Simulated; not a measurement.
Computed with DFT PBE, scalar-relativistic, plane waves, PAW. Settings: cutoff 420 eV, Γ-centred meshes spaced at most about 0.3 Å⁻¹, and about 0.25 Å⁻¹ or finer for metals (2π included), Gaussian smearing. No spin polarisation.

Temperature and zero-point effects are left out.

Two forms of LaBi were relaxed alike.

A.

```xyz
2
Lattice="4.5682 0.0000 0.0000 -2.2841 3.9561 0.0000 0.0000 0.0000 4.1979" Properties=species:S:1:pos:R:3 pbc="T T T"
La    0.0000    0.0000    2.0990
Bi    2.2841    1.3187    0.0000
```

B.

```xyz
2
Lattice="4.0518 0.0000 0.0000 0.0000 4.0518 0.0000 0.0000 0.0000 4.0518" Properties=species:S:1:pos:R:3 pbc="T T T"
La    0.0000    0.0000    0.0000
Bi    2.0259    2.0259    2.0259
```

Question: Which is lower in energy, and by how much?

Answer: A is lower, by 24 meV/atom. A has the tungsten carbide type, space group P-6m2 (No. 187), 37.9 Å³/atom and no gap on its mesh; B has the caesium chloride type, space group Pm-3m (No. 221), 33.3 Å³/atom and no gap. Counting all near atoms (those within 1.25 times the shortest distance at each site; a plus sign parts nearer from farther groups), A has La 6+2, Bi 6+2 and B has La 8+6, Bi 8+6. The lower one is the more open, so pressure narrows the difference. In A, La has 6 Bi at 3.37 Å and 2 La at 4.20 Å; around Bi lie 6 La at 3.37 Å. In B, La has 8 Bi at 3.51 Å and 6 La at 4.05 Å; Bi is surrounded by 8 La at 3.51 Å and 6 Bi at 4.05 Å. Both come from invented guesses. The lowest form computed isn't among them: it has the rock salt type, space group Fm-3m (No. 225), 36.9 Å³/atom, is reached from a Materials Project cell and lies 208 meV/atom below the best shown.

For metals, differences of a few meV/atom aren't resolved. Spin–orbit coupling, which can matter for Bi, is left out. Cells relaxed within their symmetry can be saddle points. Some candidate types were left out of the draw beforehand, so a known form may be missing.
